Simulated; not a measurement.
Si: the effect of functional

Si:

```
CELL_PARAMETERS angstrom
3.83132 0.00000 0.00000
-1.91566 3.31802 0.00000
0.00000 0.00000 6.33262
ATOMIC_POSITIONS crystal
Si 0.66667 0.33333 0.93699
Si 0.33333 0.66667 0.43699
Si 0.66667 0.33333 0.56301
Si 0.33333 0.66667 0.06301
```

This isn't the form of Si at room conditions, which is diamond.

Alike in all runs:

```yaml
Program: an electronic-structure code
Task: band structure
Potentials_or_basis: all-electron LAPW, scalar-relativistic
Cutoff: 197 eV (chosen from the basis error)
Basis_error_allowed: 0.002 eV/atom
k_mesh: 8 × 8 × 4
Occupations: fermi-dirac, width 0.05 eV
Spin: no spin polarisation
```

**Question.** One run gave: gap on the mesh 0.42 eV; pressure 1.4 GPa. Which functional did it use?
A. LDA
B. PBE
C. PBEsol
D. r2SCAN

**Answer.** B.

```tsv
functional	gap on the mesh (eV)	pressure (GPa)
PBE	0.42	1.4
LDA	0.32	-2.1
PBEsol	0.31	-0.5
r2SCAN	0.60	0.2
```

Time and hardware: 4 timed runs behind this (inputs of 4 atoms) took 11 to 13 s of wall time each, on 2 threads of AMD EPYC 7R43 (Zen 3). The hosts were shared, so the times are rough. The program was a development build.
